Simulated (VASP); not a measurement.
## MnRh under changes of volume

One of the cells (14.385 Å³/atom); the others are scaled copies at fixed shape and fractional positions:

```xyz
2
Lattice="3.0642 0.0000 0.0000 0.0000 3.0642 0.0000 0.0000 0.0000 3.0642" Properties=species:S:1:pos:R:3 pbc="T T T"
Rh    1.5321    1.5321    1.5321
Mn    0.0000    0.0000    0.0000
```

| Quantity | Value |
| --- | --- |
| Program | VASP 6.6.1 |
| Functional | PBE |
| Potentials or basis | VASP PAW PBE potentials, release 64 (Rh_pv, Mn_pv) |
| Cutoff | 520 eV |
| k mesh | 9 × 9 × 9 |
| Occupations | fermi-dirac, width 0.05 eV |
| Spin | collinear spin, ferromagnetic start |
| Starting moments | [0.6, 4.0] μB |

```tsv
volume (Å³/atom)	energy over the lowest point (meV/atom)	pressure (GPa)	moment (μB per cell)
13.257	21.29	10.6	4.04
13.539	?	?	?
13.821	0.00	1.8	4.07
14.385	6.12	-5.2	4.09
14.667	17.83	-8.1	4.10
14.949	34.42	-10.7	4.10
```

Task: What does the run at 13.539 Å³/atom give?

Result: Energy over the lowest point 6.79 meV/atom; pressure 5.9 GPa; moment 4.06 μB per cell.

Worked out: A Birch-Murnaghan fit of order 3 (a polynomial in V^(-2/3)) to the other rows has its minimum at 13.96 Å³/atom with B0 = V·E''(V) = 182 GPa and B' = 4.3. It gives 6.83 meV/atom at 13.539 Å³/atom, against the run's 6.79, and -dE/dV = 6.0 GPa, against 5.9. A straight line through the other rows of the moment, of slope 0.0367 μB per Å³/atom, gives 4.06 μB, against the run's 4.06.

Energies are extrapolated to zero smearing.

Time and hardware: 6 timed runs behind this (PBE equation of state; inputs of 2 atoms) took 23 to 25 s of wall time each (median 24 s), on one MPI rank of AMD EPYC 9R45 (Zen 5). Launch command: `mpirun -np 1 vasp_std > vasp.out`. The hosts were shared, so the times are rough.
